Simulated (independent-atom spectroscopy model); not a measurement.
Line intensities are computed for a thin foil, without absorption or detector efficiency. Only a fixed set of main lines is modelled (Kα, Kβ; from Sc Lℓ, Lη, Lα, Lβ1-4,6,15, Lγ1-3; from Gd Mα and Mβ, which are rough), and Siegbahn partners within 80 eV are merged at their weighted mean. Lines under 0.5 % are left out. Conditions: 200 keV beam, spectrum up to 20 keV.

Problem. Which composition gives this spectrum?

```csv
energy (keV),relative intensity
1.037,4.9
1.068,1.9
1.188,100.0
1.219,42.3
1.291,5.5
2.377,1.3
2.696,35.2
2.834,12.8
2.906,3.0
3.001,2.4
3.144,0.87
3.364,0.51
4.121,1.2
4.649,30.9
5.042,13.7
5.062,2.1
5.143,3.2
5.384,5.0
5.792,2.3
6.069,1.2
9.876,84.0
10.980,12.0
```

In this model the signal per atom, relative to the largest, is 0.946 for the peak at 1.188, 1.00 for the peak at 2.696, 0.877 for the peak at 4.649.

A. LaGe₂Rh₂
B. La₃Ge₄Rh₄
C. LaGe₃Rh
D. La₃Ge₂Rh₂

Solution. C. Assignments: 1.037 Ge Lℓ, 1.068 Ge Lη, 1.188 Ge Lα1,2, 1.219 Ge Lβ1, 1.291 Ge Lβ3,4, 2.377 Rh Lℓ, 2.696 Rh Lα1,2, 2.834 Rh Lβ1, 2.906 Rh Lβ3,4, 3.001 Rh Lβ2,15, 3.144 Rh Lγ1, 3.364 Rh Lγ2,3, 4.121 La Lℓ, 4.649 La Lα1,2, 5.042 La Lβ1, 5.062 La Lβ4, 5.143 La Lβ3, 5.384 La Lβ2,15, 5.792 La Lγ1, 6.069 La Lγ2,3, 9.876 Ge Kα1,2, 10.980 Ge Kβ1,3. Intensity over signal per atom gives Ge 100.0/0.946 ≈ 110, Rh 35.2/1.00 ≈ 35, La 30.9/0.877 ≈ 35, in the ratio 3 : 1 : 1.
